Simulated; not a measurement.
Input and command of a plane-wave DFT calculation:

```yaml
crystal:
  lattice:
    - [3.1408770487, 0.0, 0.0]
    - [0.0, 3.1408770487, 0.0]
    - [0.0, 0.0, 4.42383794]
  atoms:
    - { symbol: Al, position: [0.5, 0.5, 0.5] }
    - { symbol: Ga, position: [0.0, 0.0, 0.0] }
    - { symbol: "N", position: [0.3408087957, 0.0, 0.73826481] }
    - { symbol: "N", position: [-0.1591912043, 0.5, 0.26173519] }
basis:
  ecutwfc: 420
kpoints:
  mp_grid: { grid: [8, 8, 6] }
hamiltonian:
  xc: lda
scf:
  occupations: { method: gaussian, width: 0.05 }
output:
  forces: true
  stress: true
  eigenvalues: true
```

```bash
dft run input.yaml --threads 1 --pin off --max-ram 2560MiB --backend cpu --events-out ev --progress --plain --runs-dir out
```

Processor: Intel(R) Xeon(R) Processor @ 2.50GHz (Skylake/Cascade Lake), 1 thread, on a host shared with other jobs.

Question: How long does it run, and how much memory does it take?

Answer: About 23 s on 1 thread of Intel(R) Xeon(R) Processor @ 2.50GHz (Skylake/Cascade Lake), on a shared host, peak memory 0.41 GiB. It solves 17 bands at 130 k points (the mesh reduced by the symmetry that the task leaves, which can be less than the crystal's) with about 855 plane waves, in 6 SCF iterations.
